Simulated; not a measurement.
## CeMg: from pressures at one cell to lattice constants

```cif
data_structure
_symmetry_space_group_name_H-M 'Pm-3m'
_symmetry_Int_Tables_number 221
_cell_length_a 3.8387
_cell_length_b 3.8387
_cell_length_c 3.8387
_cell_angle_alpha 90.000
_cell_angle_beta 90.000
_cell_angle_gamma 90.000
_cell_volume 56.57
loop_
_atom_site_label
_atom_site_type_symbol
_atom_site_symmetry_multiplicity
_atom_site_Wyckoff_symbol
_atom_site_fract_x
_atom_site_fract_y
_atom_site_fract_z
_atom_site_occupancy
Ce1 Ce 1 b 0.50000 0.50000 0.50000 1
Mg1 Mg 1 a 0.00000 0.00000 0.00000 1
```

The runs use the primitive cell with vectors (3.839, 0.000, 0.000), (0.000, 3.839, 0.000), (0.000, 0.000, 3.839) Å, to which the k mesh refers.

Structure from Materials Project entry mp-1062 (possibly hypothetical), not relaxed further.

Semilocal functionals without a Hubbard term describe localised f shells poorly; where the shell is localised, the real material differs.

No spin–orbit coupling, which matters for the heavy atoms here.

All-electron LAPW, scalar-relativistic.

Settings: a Γ-centred 10×10×10 k mesh, Fermi–Dirac smearing of 0.03 eV, basis error target 0.25 meV/atom, no spin polarisation.

With r²SCAN, a Birch–Murnaghan fit over five volumes gives V0 = 27.78 Å³/atom, B0 = 38.5 GPa and B0′ = 3.55. At the listed cell (28.28 Å³/atom) the functionals give these pressures:

| functional | P (GPa) |
| --- | --- |
| r²SCAN | -0.67 |
| LDA | -3.70 |
| PBEsol | -2.27 |
| PBE | -0.49 |

Question: Taking the stiffness at this cell, B = B0 + B0′P = 36.2 GPa, to hold for all functionals, estimate each one's zero-pressure volume for this shape.

Answer: Murnaghan's form from the cell, V0 = V (1 − B0′P/B)^(−1/B0′), gives PBEsol 26.73, PBE 27.91 Å³/atom, against 27.78 for r²SCAN; in length, PBEsol -1.3 %, PBE +0.2 % from r²SCAN. Each functional's own stiffness differs, by 20 to 30 % at times, and the shifts of volume are uncertain by as much. LDA lies too far from zero pressure for this estimate.

Question: A second PBEsol run at V/V(cell) = 1.04 gives -3.43 GPa. Use both PBEsol points to improve its estimate.

Answer: The mean modulus over that step is −ΔP/Δln V = 30 GPa. A Murnaghan curve with the same B0′ through both points has B0 = 40 GPa and V0 = 26.53 Å³/atom, which replaces the first estimate of 26.73.

Cost: 9 timed runs behind this (inputs of 2 atoms) took 19 to 28 s of wall time each (median 23 s), on one thread (processor not recorded). The program was a development build.
